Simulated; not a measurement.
**Cu3Pt (Pm-3m)**

These are results of DFT PBE, scalar-relativistic, plane waves, PAW, not measurements.

Settings: cutoff 420 eV, Γ-centred mesh 12×12×12 on the computed 4-atom cell, Gaussian smearing of 0.10 eV; no spin polarisation.

The structure is relaxed at this level of theory with its symmetry kept. Whether it is the stable form of this composition wasn't checked.

```cif
data_structure
_symmetry_space_group_name_H-M 'Pm-3m'
_symmetry_Int_Tables_number 221
_cell_length_a 3.7271
_cell_length_b 3.7271
_cell_length_c 3.7271
_cell_angle_alpha 90.000
_cell_angle_beta 90.000
_cell_angle_gamma 90.000
_cell_volume 51.77
loop_
_atom_site_label
_atom_site_type_symbol
_atom_site_symmetry_multiplicity
_atom_site_Wyckoff_symbol
_atom_site_fract_x
_atom_site_fract_y
_atom_site_fract_z
_atom_site_occupancy
Cu1 Cu 3 c 0.00000 0.50000 0.50000 1
Pt1 Pt 1 a 0.00000 0.00000 0.00000 1
```

- Space group: Pm-3m (No. 221)
- Volume per atom: 87.3 bohr³
- Formation energy from the elements' standard states (uncorrected): -0.135 eV/atom
- Kohn–Sham band gap: none (metal)
- Density of states at the Fermi level: 1.80 states/eV per cell
- Löwdin character within 0.5 eV of the Fermi level: Cu 3d 39 %, Pt 5d 27 %, Cu 4s 21 %, unprojected 9 %
- Bulk modulus: 169 GPa
- Its pressure derivative: 5.2
- Bader charges (e): Cu (3 in the cell) 0.21, Pt (1 in the cell) -0.63

Spin-orbit coupling is left out, which matters for the bands of heavy elements.

Time and hardware: 11 of the runs behind this took 4.2 to 57 s of wall time each (median 9.1 s), on 1 to 2 threads of Arm Neoverse V2 (where recorded). For example: PBE single point (8 runs), 7.3 to 57 s each on one thread; PBE cell relaxation, 21 s on 2 threads. The times give a sense of scale, and aren't a controlled comparison. Some hosts were shared, so the times are rough. The program was a development build.
